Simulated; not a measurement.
# Si (Fd-3m): notebook

The runs below take Si through relaxation of cell and atoms, with PBEsol+D3(BJ), PBEsol+D4, RPBE+D3(BJ), PBEsol, RPBE.

Everything below comes from runs of the program. Logs are shortened: lines on timing, memory, paths and dates and some standing lists are left out, and cuts for length are marked.

**1. The structure**

The structure is cubic, space group Fd-3m (No. 227). Conventional cell: a = 5.444 Å, b = 5.444 Å, c = 5.444 Å, α = 90.00°, β = 90.00°, γ = 90.00°. Si (site symmetry -43m) has 4 Si at 2.36 Å as nearest neighbours.

**2. Relaxation of cell and atoms, PBEsol+D3(BJ)**

Contents of input.yaml:

```yaml
crystal:
  lattice:
    - [0.0, 2.7218511865, 2.7218511865]
    - [2.7218511865, 0.0, 2.7218511865]
    - [2.7218511865, 2.7218511865, 0.0]
  atoms:
    - { symbol: Si, position: [0.5, 0.5, 0.5] }
    - { symbol: Si, position: [0.75, 0.75, 0.75] }
hamiltonian:
  xc: pbesol
  pseudopotentials: { kind: paw }
  dispersion: d3bj
kpoints:
  mp_grid: { grid: [8, 8, 8] }
scf:
  occupations: { method: fermi_dirac, width: 0.05 }
output:
  forces: true
  stress: true
relax:
  f_tol: 0.01
  max_steps: 40
  cell: { stress_tol: 0.05 }
```

Potentials or basis: built-in PAW.

Command:

```
$ dft run input.yaml --threads 2 --pin off --max-ram 5632MiB --backend cpu --events-out ev --progress --plain --runs-dir out
```

The program printed:

```text
Warning: RAYON_NUM_THREADS=2 ignored (pool sized by the plan → 2); use --threads N
Engine: dft, x86_64-unknown-linux-gnu
Pseudopotentials: kind: paw
Pseudopotential: Si, paw, valence charge 4, recommended cutoff 420 eV (normal), Si.paw
Functional definition: PBEsol
  exchange = pbesol_x
  correlation = pbesol_c
Crystal: 2 atoms, lattice volume = 40.330 Å³
Basis set: ecut = 420 eV, 749 PW (Γ), exchange–correlation on 54×54×54 points (8 copies of the dense FFT grid, shifted against one another)
Bands: 8, of which v1, the nominal top of the filled ones, is band 4 counted from 1 (3 counted from 0)
Symmetry: 48 space group operations
Space group: Fd-3m (ITA 227), of the structure as read, at distance tolerance 3.4e-5 Å
k-points: 29 of 512
Non-local potential: Si, projectors of the file, l = 0: 2, l = 1: 2, l = 2: 2
PAW form: soft (Blöchl's): semilocal exchange-correlation on the pseudo side does not see the compensation charge
PAW frozen core: Si, regenerated for the run's functional, and the local potential with it (the file was generated under x = pbe(κ = 0.804, μ = 0.2195149727645171), c = pbe(β = 0.06672455060314922))
PAW one-centre angular grid: Si, 110 points (default); XC on 64 Gauss nodes
Initial density: superposition of atomic densities (neutral atoms: chi_scale 0, normalization atom), corrected by the library's trained network
Initial wavefunctions: pseudopotential atomic-orbital guess
Functional: x = pbesol(κ = 0.804, μ = 0.12345679012345678), c = pbesol(β = 0.046)
SCF iter   1: F=—  HF=-1243.520259 eV  |F-HF|=—  |Δ(HF+E_count)|=         —  Δρ=2.88e-3  dr2=3.79e-3  ethr=1.77e-3  ⟨swp⟩=5.9  Hψ=2039  notcnv=0
preconditioner: auto → none  [insulator: Δε(μ)=0.497 eV  Ē_g=9.392 eV  σ=0.050 eV  W_gap=0.98  n_scr=8 (ndim 8)  ℏωp=16.5 eV  f_vac=0.000  D(μ)=0.01/eV (n_scr^D=0)  ε∞_Penn≈4.1]
SCF iter   2: F=—  HF=-1243.519835 eV  |F-HF|=—  |Δ(HF+E_count)|=   4.23e-4  Δρ=1.09e-3  dr2=4.54e-4  ethr=4.74e-5  ⟨swp⟩=2.1  Hψ=542  notcnv=0
SCF iter   3: F=—  HF=-1243.519815 eV  |F-HF|=—  |Δ(HF+E_count)|=   2.00e-5  Δρ=1.77e-4  dr2=7.71e-6  ethr=5.68e-6  ⟨swp⟩=2.0  Hψ=346  notcnv=0
SCF iter   4: F=—  HF=-1243.519812 eV  |F-HF|=—  |Δ(HF+E_count)|=   2.93e-6  Δρ=1.64e-5  dr2=8.26e-8  ethr=9.63e-8  ⟨swp⟩=2.0  Hψ=327  notcnv=0
iter 5 did not close the SCF: its close was put off for the readings that it lacked (scf_convergence_deferred on its scf_iter line)
SCF iter   5: F=-1243.519812 eV  HF=-1243.519812 eV  |F-HF|=6.61e-10  |Δ(HF+E_count)|=   1.25e-8  Δρ=4.16e-6  dr2=3.82e-9  ethr=1.03e-9  ⟨swp⟩=2.0  Hψ=333  notcnv=0
SCF iter   6: F=-1243.519812 eV  HF=-1243.519812 eV  |F-HF|=1.43e-11  |Δ(HF+E_count)|=  9.76e-10  Δρ=3.97e-7  dr2=4.23e-11  ethr=4.78e-11  ⟨swp⟩=1.5  Hψ=713  notcnv=0
SCF 1 converged in 6 iterations: F = -1243.519812 eV  dr2 = 4.23e-11
relax step   1: F+E_penalty+E_count = -1243.51981241 eV  Δ(F+E_penalty+E_count) = +0.000e0 eV  max|allowed force component| = 1.272e-17 eV/Å  Δτ_max = 0.0000 Å  P = -2.399 GPa  Ω = 40.330 Å³  (6 SCF iters, dr2 threshold 1.00e-7 eV, accepted)
Crystal: 2 atoms, lattice volume = 39.537 Å³
Initial density: handed on by an earlier stage of this run
Initial wavefunctions: those handed on with the density
iter 1 solved again at ethr=9.27e-6 eV; its pass at ethr=3.10e-3 eV (dr2=7.42e-4 eV) is discarded
SCF iter   1: F=—  HF=-1243.527811 eV  |F-HF|=—  |Δ(HF+E_count)|=         —  Δρ=1.18e-3  dr2=7.73e-4  ethr=9.27e-6  ⟨swp⟩=2.1  Hψ=2116  notcnv=0
preconditioner: auto → none  [insulator: Δε(μ)=0.499 eV  Ē_g=9.499 eV  σ=0.050 eV  W_gap=0.99  n_scr=8 (ndim 8)  ℏωp=16.7 eV  f_vac=0.000  D(μ)=0.00/eV (n_scr^D=0)  ε∞_Penn≈4.1]
SCF iter   2: F=—  HF=-1243.527557 eV  |F-HF|=—  |Δ(HF+E_count)|=   2.54e-4  Δρ=4.39e-4  dr2=9.48e-5  ethr=9.27e-6  ⟨swp⟩=1.6  Hψ=291  notcnv=0
SCF iter   3: F=—  HF=-1243.527524 eV  |F-HF|=—  |Δ(HF+E_count)|=   3.31e-5  Δρ=5.07e-5  dr2=7.21e-7  ethr=1.19e-6  ⟨swp⟩=2.0  Hψ=348  notcnv=0
SCF iter   4: F=-1243.527524 eV  HF=-1243.527524 eV  |F-HF|=1.37e-9  |Δ(HF+E_count)|=   1.77e-7  Δρ=3.06e-6  dr2=5.52e-9  ethr=2.50e-9  ⟨swp⟩=4.0  Hψ=697  notcnv=0
SCF 2 converged in 4 iterations: F = -1243.527524 eV  dr2 = 5.52e-9
relax step   2: F+E_penalty+E_count = -1243.52752410 eV  Δ(F+E_penalty+E_count) = -7.712e-3 eV  max|allowed force component| = 6.939e-17 eV/Å  Δτ_max = 0.0000 Å  P = -0.629 GPa  Ω = 39.537 Å³  energy of the carried Pulay correction = +1.404e-4 eV  (4 SCF iters, dr2 threshold 2.00e-7 eV, accepted)
Crystal: 2 atoms, lattice volume = 39.263 Å³
iter 1 solved again at ethr=1.19e-6 eV; its pass at ethr=3.10e-3 eV (dr2=9.50e-5 eV) is discarded
SCF iter   1: F=—  HF=-1243.528127 eV  |F-HF|=—  |Δ(HF+E_count)|=         —  Δρ=4.21e-4  dr2=9.83e-5  ethr=1.19e-6  ⟨swp⟩=2.1  Hψ=2069  notcnv=0
preconditioner: auto → none  [insulator: Δε(μ)=0.479 eV  Ē_g=9.529 eV  σ=0.050 eV  W_gap=0.98  n_scr=8 (ndim 8)  ℏωp=16.8 eV  f_vac=0.000  D(μ)=0.01/eV (n_scr^D=0)  ε∞_Penn≈4.1]
SCF iter   2: F=—  HF=-1243.528091 eV  |F-HF|=—  |Δ(HF+E_count)|=   3.68e-5  Δρ=1.57e-4  dr2=1.21e-5  ethr=1.19e-6  ⟨swp⟩=1.6  Hψ=286  notcnv=0
SCF iter   3: F=-1243.528087 eV  HF=-1243.528087 eV  |F-HF|=1.53e-8  |Δ(HF+E_count)|=   3.51e-6  Δρ=1.84e-5  dr2=9.38e-8  ethr=2.50e-9  ⟨swp⟩=3.0  Hψ=928  notcnv=0
SCF 3 converged in 3 iterations: F = -1243.528087 eV  dr2 = 9.38e-8
relax step   3: F+E_penalty+E_count = -1243.52808716 eV  Δ(F+E_penalty+E_count) = -5.631e-4 eV  max|allowed force component| = 3.238e-17 eV/Å  Δτ_max = 0.0000 Å  P = +0.033 GPa  Ω = 39.263 Å³  energy of the carried Pulay correction = +1.896e-4 eV  (3 SCF iters, dr2 threshold 2.00e-7 eV, accepted)
Initial wavefunctions: pseudopotential atomic-orbital guess (no wavefunctions were taken with the density)
iter 1 solved again at ethr=1.02e-7 eV; its pass at ethr=3.10e-3 eV (dr2=8.18e-6 eV) is discarded
SCF iter   1: F=—  HF=-1243.527915 eV  |F-HF|=—  |Δ(HF+E_count)|=         —  Δρ=2.66e-5  dr2=1.10e-7  ethr=1.02e-7  ⟨swp⟩=3.0  Hψ=2742  notcnv=0
preconditioner: auto → none  [insulator: Δε(μ)=0.475 eV  Ē_g=9.528 eV  σ=0.050 eV  W_gap=0.98  n_scr=8 (ndim 8)  ℏωp=16.8 eV  f_vac=0.000  D(μ)=0.01/eV (n_scr^D=0)  ε∞_Penn≈4.1]
SCF iter   2: F=—  HF=-1243.527911 eV  |F-HF|=—  |Δ(HF+E_count)|=   4.31e-6  Δρ=1.33e-5  dr2=2.69e-8  ethr=1.37e-9  ⟨swp⟩=1.3  Hψ=255  notcnv=0
SCF iter   3: F=—  HF=-1243.527911 eV  |F-HF|=—  |Δ(HF+E_count)|=   3.93e-8  Δρ=4.55e-7  dr2=3.84e-11  ethr=3.36e-10  ⟨swp⟩=2.3  Hψ=337  notcnv=0
SCF iter   4: F=-1243.527911 eV  HF=-1243.527911 eV  |F-HF|=1.36e-12  |Δ(HF+E_count)|=  6.46e-11  Δρ=7.92e-8  dr2=1.37e-12  ethr=1.00e-12  ⟨swp⟩=5.4  Hψ=835  notcnv=0
SCF 4 converged in 4 iterations: F = -1243.527911 eV  dr2 = 1.37e-12
relax step   4: F+E_penalty+E_count = -1243.52791061 eV  Δ(F+E_penalty+E_count) = +1.766e-4 eV  max|allowed force component| = 5.551e-17 eV/Å  Δτ_max = 0.0000 Å  P = +0.025 GPa  Ω = 39.263 Å³  stress off target by 2.48e-2 GPa  SCF on the basis re-selected at this cell (its energy is not comparable with the rows above)  (4 SCF iters)
basis re-selected at this cell: Δ(F+E_penalty+E_count) = +1.766e-4 eV, ΔP = -0.008 GPa vs the last step (what re-selecting the basis moved, of the pressure what is left beyond the Pulay correction that the steps carried, after the strain that the cell walked since its last selection, with what the two solves' SCF thresholds leave and, on support functions, any second-order correction that the steps lacked; it is no measure of the basis error at this ecutwfc). This SCF's stress stands 2.48e-2 GPa from its target on what of the cell is left free (relax.cell.stress_tol is 5.00e-2 GPa) and its largest allowed force component is 5.55e-17 eV/Å (relax.f_tol is 1.00e-2 eV/Å): within both
SCF converged after 4 iterations
Free energy (F): -1243.527911 eV
Harris-Foulkes:  -1243.527911 eV  (|F-HF|=1.36e-12)
Internal energy: -1243.527815 eV  (E = F + TS)
E sigma→0 (E₀):  -1243.527863 eV
Entropy (-TS):   -0.000095 eV (-0.048 meV/atom)
Fermi energy:    6.607284 eV
--- Per-component energies (eV) ---
  E_band       = 9.988981
  E_kinetic    = 81.257549
  E_local      = -53.437029  (includes V_loc(G=0)·N_el)
  E_nonlocal   = 52.394728
  E_hartree    = 14.412090
  E_xc         = -109.655774
  E_vxc        = -94.041671  (∫ρ·V_xc dr)
  E_paw        = -997.977848  (= ΣΔE_a)
  E_vpaw       = -5.008785  (= ΣTr[D̂ρ^β])
  E_aug_tail   = 0.000012  (compensation charges beyond the density's cutoff)
  E_ewald      = -230.032160
  E_disp       = -0.552503  (pairwise vdW)
  E_core_change = 0.063121  (= ΣΔE_core)
  E_smearing   = -0.000095  (= −TS)
  E_closure    = 0.000000  (closes the sum)
  Σ components = -1243.527911   (vs F -1243.527911, Δ=0.00e0)
--- Forces (eV/Å), atoms counted from 1 ---
  atom   1  Si     0.00000000    -0.00000000    -0.00000000
  atom   2  Si    -0.00000000     0.00000000     0.00000000
  max |Σ_I F_I| component: 1.85e-17 eV/Å
--- Stress (GPa, compression-positive) ---
        0.024751      -0.000000      -0.000000
       -0.000000       0.024751      -0.000000
       -0.000000      -0.000000       0.024751
  P = ⅓ Tr σ = 0.0248 GPa (0.248 kbar)
--- Relaxed structure (3 steps of the walk, 3 accepted, 1 SCFs on fresh bases) ---
  F+E_penalty+E_count = -1243.52791061 eV   max|allowed force component| = 5.551e-17 eV/Å   (the final SCF, on the basis selected at the relaxed cell)
  cell:  # Å, volume = 39.2628 Å³
    - [4.0762976263164716e-34, 2.6976395638958883, 2.6976395638958883]
    - [2.6976395638958883, -3.0572232197373535e-34, 2.6976395638958883]
    - [2.6976395638958883, 2.6976395638958883, -1.1209818472370299e-33]
  atoms:
    - { symbol: Si, position: [0.5, 0.5, 0.5] }
    - { symbol: Si, position: [0.75, 0.75, 0.75] }
```

It took 2.5 s on 2 threads of Intel Xeon at 2.70GHz, shared host; peak memory 0.31 GiB.

What came out:

```
Free energy                            : -1243.5279 eV
Relaxed volume                         : 19.63 Å³/atom
Relaxed cell                           : a = 3.815 Å, b = 3.815 Å, c = 3.815 Å, α = 60.00°, β = 60.00°, γ = 60.00°
Space group after relaxing (to 0.05 Å) : Fd-3m (No. 227)
Energy gained by relaxing              : 4.0 meV/atom
Ionic steps                            : 4
Pressure after relaxing                : 0.0 GPa
Band gap on the k mesh                 : 0.48 eV
```

The path:
```
step  energy change (eV)  largest force (eV/Å)  volume (Å³)
   1              0.0000                0.0000        40.33
   2             -0.0077                0.0000        39.54
   3             -0.0083                0.0000        39.26
   4             -0.0081                0.0000        39.26
```

Final structure:
```
CELL_PARAMETERS angstrom
0.00000 2.69764 2.69764
2.69764 0.00000 2.69764
2.69764 2.69764 0.00000
ATOMIC_POSITIONS crystal
Si 0.50000 0.50000 0.50000
Si 0.75000 0.75000 0.75000
```

Caveat: the plane-wave basis is chosen anew once the cell has moved, so the energies of steps on either side of that aren't comparable; the PAW data sets come from PBE, with cores solved anew for the run's functional, which leaves a small shift of forces and pressure. Expect the measured gap to be larger: semilocal functionals such as PBEsol lack the derivative discontinuity.

**3. Relaxation of cell and atoms, PBEsol+D4**

Edit input.yaml of step 2 so:

```diff
@@ -11,3 +11,3 @@
   pseudopotentials: { kind: paw }
-  dispersion: d3bj
+  dispersion: d4
 kpoints:
```

Potentials or basis: built-in PAW.

Command:

```
$ dft run input.yaml --threads 2 --pin off --max-ram 5632MiB --backend cpu --events-out ev --progress --plain --runs-dir out
```

It took 2.5 s on 2 threads of Intel Xeon at 2.70GHz, shared host; peak memory 0.32 GiB.

The run converged. Its results:

| Quantity | Value |
| --- | --- |
| Free energy | -1243.3611 eV |
| Relaxed volume | 19.77 Å³/atom |
| Relaxed cell | a = 3.824 Å, b = 3.824 Å, c = 3.824 Å, α = 60.00°, β = 60.00°, γ = 60.00° |
| Space group after relaxing (to 0.05 Å) | Fd-3m (No. 227) |
| Energy gained by relaxing | 2.3 meV/atom |
| Ionic steps | 4 |
| Pressure after relaxing | 0.0 GPa |
| Band gap on the k mesh | 0.49 eV |

The path:
```
step  energy change (eV)  largest force (eV/Å)  volume (Å³)
   1              0.0000                0.0000        40.33
   2             -0.0045                0.0000        39.72
   3             -0.0048                0.0000        39.53
   4             -0.0046                0.0000        39.53
```

Final structure:
```
Si
1.0
     0.00000    2.70377    2.70377
     2.70377    0.00000    2.70377
     2.70377    2.70377    0.00000
Si
2
Direct
  0.50000 0.50000 0.50000
  0.75000 0.75000 0.75000
```

Caveat: the plane-wave basis is chosen anew once the cell has moved, so the energies of steps on either side of that aren't comparable; the PAW data sets come from PBE, with cores solved anew for the run's functional, which leaves a small shift of forces and pressure. A k mesh can miss the band edges.

[end of part 1 of 3]
